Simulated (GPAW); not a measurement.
SrFeO3:

```
Sr Fe O
1.0
     3.82881    0.00000    0.00000
     0.00000    3.82881    0.00000
     0.00000    0.00000    3.82881
Sr Fe O
1 1 3
Direct
  0.00000 0.00000 0.00000
  0.50000 0.50000 0.50000
  0.50000 0.50000 0.00000
  0.50000 0.00000 0.50000
  0.00000 0.50000 0.50000
```

The cell is a database's computed one.

Program: GPAW 26.7.0. Alike in all runs: spin collinear, ferromagnetic start; cell as given; k mesh 5 × 5 × 5; cutoff (eV) 800; smearing fermi-dirac 0.05 eV. Hardware: 1 thread of Arm Neoverse V2 (shared host).

**Question.** Order these runs on this cell by their wall time, lowest first.
A. task single point; level PBEsol+U; potentials or basis PAW data sets generated in the run's folder for this functional, pw; U Fe d U = 4 eV
B. task band structure; level LDA; potentials or basis PAW data sets generated in the run's folder for this functional, pw; band path GXMGRX,MR; band points 60
C. task band structure; level r2SCAN+U; potentials or basis GPAW PAW data sets (gpaw-data 1.2.1), pw; U Fe d U = 3 eV; band path GXMGRX,MR; band points 100

**Answer.** A (38 s), B (140 s), C (510 s).

Caveats: a cell with one magnetic atom can't hold antiferromagnetic order, which such compounds often take.

Not every run made on this cell is shown here.
